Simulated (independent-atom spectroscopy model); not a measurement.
Line intensities are computed for a thin foil, without absorption or detector efficiency. Only a fixed set of main lines is modelled (Kα, Kβ; from Sc Lℓ, Lη, Lα, Lβ1-4,6,15, Lγ1-3; from Gd Mα and Mβ, which are rough), and Siegbahn partners within 80 eV are merged at their weighted mean. Lines under 0.5 % are left out. Conditions: 60 keV beam, spectrum up to 10 keV.

Question: Every element of the compound shows at least one peak. Which elements are present, and in what ratio?

```tsv
energy (keV)	relative intensity
0.743	7.4
0.760	1.9
0.851	100.0
0.868	27.5
0.940	5.3
1.522	34.8
1.570	9.0
6.545	0.71
7.411	15.9
7.472	80.4
8.265	10.9
8.313	1.2
8.402	6.5
8.537	1.7
8.757	2.7
9.780	1.2
```

In this model the signal per atom, relative to the largest, is 0.574 for the peak at 0.851, 1.00 for the peak at 1.522.

Answer: YbNi₅. Assignments: 0.743 Ni Lℓ, 0.760 Ni Lη, 0.851 Ni Lα1,2, 0.868 Ni Lβ1, 0.940 Ni Lβ3,4, 1.522 Yb Mα1,2, 1.570 Yb Mβ, 6.545 Yb Lℓ, 7.411 Yb Lα1,2, 7.472 Ni Kα1,2, 8.265 Ni Kβ1,3, 8.313 Yb Lβ4, 8.402 Yb Lβ1, 8.537 Yb Lβ3, 8.757 Yb Lβ2,15, 9.780 Yb Lγ1. Intensity over signal per atom gives Ni 100.0/0.574 ≈ 170, Yb 34.8/1.00 ≈ 35, in the ratio 5 : 1.
